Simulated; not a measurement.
ZrO2: relaxation of cell and atoms with RPBE+D3(BJ)

ZrO2:

```
Zr O
1.0
     7.66609    0.00000    0.00000
     0.00000    3.44779    0.00000
     0.00000    0.00000    5.42584
Zr O
4 8
Direct
  0.16957 0.75000 0.85605
  0.66957 0.75000 0.64395
  0.33043 0.25000 0.35605
  0.83043 0.25000 0.14395
  0.89002 0.75000 0.89155
  0.64336 0.25000 0.86905
  0.14336 0.25000 0.63095
  0.39002 0.75000 0.60845
  0.60998 0.25000 0.39155
  0.85664 0.75000 0.36905
  0.35664 0.75000 0.13095
  0.10998 0.25000 0.10845
```

Measurements of this composition are mostly on another form, of space group No. 14.

- Program: an electronic-structure code
- Task: relaxation of cell and atoms
- Functional: RPBE
- Dispersion: D3(BJ)
- Potentials or basis: built-in PAW
- Cutoff: 420 eV (not typed: the program's choice for these potentials)
- k mesh: 4 × 8 × 5
- Occupations: fermi-dirac, width 0.05 eV
- Spin: no spin polarisation

- Relaxed volume: 11.05 Å³/atom
- Relaxed cell: a = 7.513 Å, b = 3.335 Å, c = 5.291 Å, α = 90.00°, β = 90.00°, γ = 90.00°
- Space group after relaxing (to 0.05 Å): Pnma (No. 62)
- Energy gained by relaxing: 40.6 meV/atom
- Ionic steps: 10
- Pressure after relaxing: 0.0 GPa
- Band gap on the k mesh: 4.31 eV, indirect (least direct gap 4.40 eV)

Step by step:
```csv
step,energy change (eV),largest force (eV/Å),volume (Å³)
1,0.0000,0.2061,143.41
2,-0.4193,0.5720,129.85
3,-0.5007,0.1086,133.45
4,-0.5081,0.0878,133.14
5,-0.5115,0.0447,132.81
6,-0.5121,0.0293,132.80
7,-0.5121,0.0023,132.83
8,-0.4870,0.0024,132.83
9,-0.4884,0.0016,132.57
10,-0.4873,0.0016,132.57
```

Final structure:
```xyz
12
Lattice="7.5130 0.0000 0.0000 0.0000 3.3347 0.0000 0.0000 0.0000 5.2914" Properties=species:S:1:pos:R:3 pbc="T T T"
Zr    1.2692    2.5010    4.5003
Zr    5.0256    2.5010    3.4369
Zr    2.4873    0.8337    1.8546
Zr    6.2438    0.8337    0.7911
O     6.6703    2.5010    4.7370
O     4.7396    0.8337    4.6734
O     0.9831    0.8337    3.2638
O     2.9138    2.5010    3.2002
O     4.5992    0.8337    2.0912
O     6.5299    2.5010    2.0276
O     2.7734    2.5010    0.6181
O     0.8427    0.8337    0.5545
```

Levels at points of the mesh, in eV from the valence-band top:
```
             k point  band 44  band 45  band 46  band 47  band 48  band 49  band 50  band 51  band 52  band 53
  (0.00, 0.00, 0.00)    -0.66    -0.61    -0.57    -0.51    -0.19     4.36     4.61     4.73     4.97     4.99
 (0.00, -0.50, 0.00)    -0.89    -0.33    -0.33    -0.24    -0.24     4.84     4.84     5.13     5.13     5.83
 (-0.50, 0.00, 0.00)    -0.65    -0.55    -0.55    -0.40    -0.40     4.74     4.74     4.82     4.82     5.02
(-0.50, -0.50, 0.00)    -1.04    -0.45    -0.45    -0.45    -0.45     5.06     5.06     5.06     5.06     5.89
```

Wall time 74 s on 4 threads of Arm Neoverse V1, with other jobs on the host, peak memory 0.72 GiB.

Caveat: odd divisions of the mesh miss points on the zone boundary, where band edges often lie, so the gap on the mesh can be too wide; the plane-wave basis is chosen anew once the cell has moved, so the energies of steps on either side of that aren't comparable; the pressure holds a Pulay correction of +0.6 GPa for the finite cutoff; the PAW data sets come from PBE, with cores solved anew for the run's functional, which leaves a small shift of forces and pressure. A k mesh can miss the band edges.
